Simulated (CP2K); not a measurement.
The system is InTe.

```
Te In
1.0
     4.35578    0.00000    0.00000
     2.17789    3.77221    0.00000
     2.17789    1.25740    3.55648
Te In
1 1
Direct
  0.50000 0.50000 0.50000
  0.00000 0.00000 0.00000
```

Base run:

```yaml
Program: CP2K 2026.2
Functional: LDA
Potentials_or_basis: POTENTIAL_UZH Te GTH-PBE-q6, In GTH-PBE-q13; TZVP-MOLOPT-PBE-GTH basis
Density_cutoff: 9184 eV
k_mesh: 8 × 8 × 8
Occupations: fermi-dirac, width 0.05 eV
Spin: no spin polarisation
```

Its results: band gap on the k mesh none (metal or under the smearing width); pressure 0.3 GPa.

Q: The run is repeated on the same cell with these changes: functional from LDA to PBE. What comes out?

A: Band gap on the k mesh none (metal or under the smearing width); pressure 3.4 GPa.

PBE binds less tightly than LDA, so the same cell stands under more pressure.

Caveats: the basis of atomic orbitals isn't converged, which shifts pressures, moduli and gaps; the potentials were made for another functional, which shifts forces and pressure (some runs).

Cost: of two timed runs behind this (inputs of 2 atoms), the shorter took 37 s of wall time and the longer 43 s, on one thread of Arm Neoverse V2. Launch command: `OMP_NUM_THREADS=1 cp2k.psmp -i inte_charges.inp -o inte_charges.out`. The hosts were shared, so the times are rough.
